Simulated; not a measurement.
VO₂: computed properties

These are results of an electronic-structure code, DFT PBE, scalar-relativistic, plane waves, PAW, not measurements.

Cutoff 420 eV; k points 4×12×8 on the computed 12-atom cell (Γ-centred); Gaussian smearing, width 0.10 eV; collinear spin from starting moments 0.88 0.88 0.88 0.88 0 0 0 0 0 0 0 0 μB.

The structure is relaxed at this level of theory with its symmetry kept. This form isn't the usual stable structure of the compound.

It takes space group Pnma (No. 62, orthorhombic). Conventional cell: a = 9.408 Å, b = 2.849 Å, c = 4.882 Å, α = 90.00°, β = 90.00°, γ = 90.00°. V (site symmetry m) is surrounded by 6 O at 1.85 to 2.10 Å. Around O (site symmetry m) lie 3 V at 1.85 to 1.98 Å. O (site symmetry m) is surrounded by 3 V at 1.88 to 2.10 Å.

| Item | Value |
| --- | --- |
| Volume per atom | 10.91 Å³ |
| Formation energy from the elements' standard states (uncorrected) | -2.305 eV/atom |
| Kohn–Sham band gap | none (metal) |
| Density of states at the Fermi level | 7.17 states/eV per cell |
| Löwdin character within 0.5 eV of the Fermi level | V 3d 82 %, O 2p 16 % |
| Total moment | 4.00 μB per cell |
| Site moments (μB; atoms counted from 1 over the whole cell) | V (atom 1) 0.80, V (atom 2) 0.80, V (atom 3) 0.80, V (atom 4) 0.80, O (atom 5) -0.07, O (atom 6) -0.07, O (atom 7) -0.07, O (atom 8) -0.07 |

Moments started parallel, and an antiferromagnetic order may lie lower.

Only this magnetic start was tried.

Cost: 1 run of about 5.6 core-minutes, on Intel Xeon 6975P-C (Granite Rapids) (shared hosts).